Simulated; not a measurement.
All numbers below come from an electronic-structure code, DFT PBE, scalar-relativistic, plane waves, PAW. All cells share a 420 eV cutoff and Γ-centred k meshes spaced at most about 0.3 Å⁻¹ (about 0.25 or finer for metals, 2π included). No spin polarisation.

Temperature and zero-point effects are left out.

Compare these two cells of HfTe3, each relaxed at this level.

A.

```yaml
crystal:
  lattice:
    - [5.95355, 0.00000, 0.00000]
    - [0.00000, 3.91447, 0.00000]
    - [-0.69356, 0.00000, 10.57135]
  atoms:
    - { symbol: Hf, position: [0.26899, 0.75000, 0.16101] }
    - { symbol: Hf, position: [0.73101, 0.25000, 0.83899] }
    - { symbol: Te, position: [0.46966, 0.75000, 0.68131] }
    - { symbol: Te, position: [0.53034, 0.25000, 0.31869] }
    - { symbol: Te, position: [0.75604, 0.75000, 0.04948] }
    - { symbol: Te, position: [0.24396, 0.25000, 0.95052] }
    - { symbol: Te, position: [0.95485, 0.75000, 0.68059] }
    - { symbol: Te, position: [0.04515, 0.25000, 0.31941] }
```

B.

```yaml
crystal:
  lattice:
    - [5.15266, 0.00000, 0.00000]
    - [-2.57633, 4.46233, 0.00000]
    - [0.00000, 0.00000, 9.48032]
  atoms:
    - { symbol: Hf, position: [0.33333, 0.66667, 0.25000] }
    - { symbol: Hf, position: [0.66667, 0.33333, 0.75000] }
    - { symbol: Te, position: [0.00000, 0.00000, 0.25000] }
    - { symbol: Te, position: [0.00000, 0.00000, 0.75000] }
    - { symbol: Te, position: [0.33333, 0.66667, 0.58270] }
    - { symbol: Te, position: [0.66667, 0.33333, 0.08270] }
    - { symbol: Te, position: [0.33333, 0.66667, 0.91730] }
    - { symbol: Te, position: [0.66667, 0.33333, 0.41730] }
```

Question: Which form is favoured at zero pressure, and by what margin per atom?

Answer: A is lower, by 0.38 eV/atom. A has space group P2_1/m (No. 11), 30.8 Å³/atom and no gap on its mesh; B has the anti-Na3As type, space group P6_3/mmc (No. 194), 27.2 Å³/atom and no gap. Counting Te atoms around Hf (those within 1.25 times the shortest such distance or 1.15 times the sum of covalent radii, 1.27 where that leaves under three), A has Hf 8 and B has Hf 11. A holds Te–Te pairs (shortest 2.89 Å); in B the shortest Te–Te distance is 3.17 Å, near bonding range too. Origin: A, reached from a Materials Project cell; B, invented.

Weakly bound directions are ill-defined at this level, which has no dispersion term (P2_1/m), and this can change margins and order among such cells. Spin–orbit coupling, which can matter for Hf and Te, is left out. Cells relaxed within their symmetry can be saddle points.
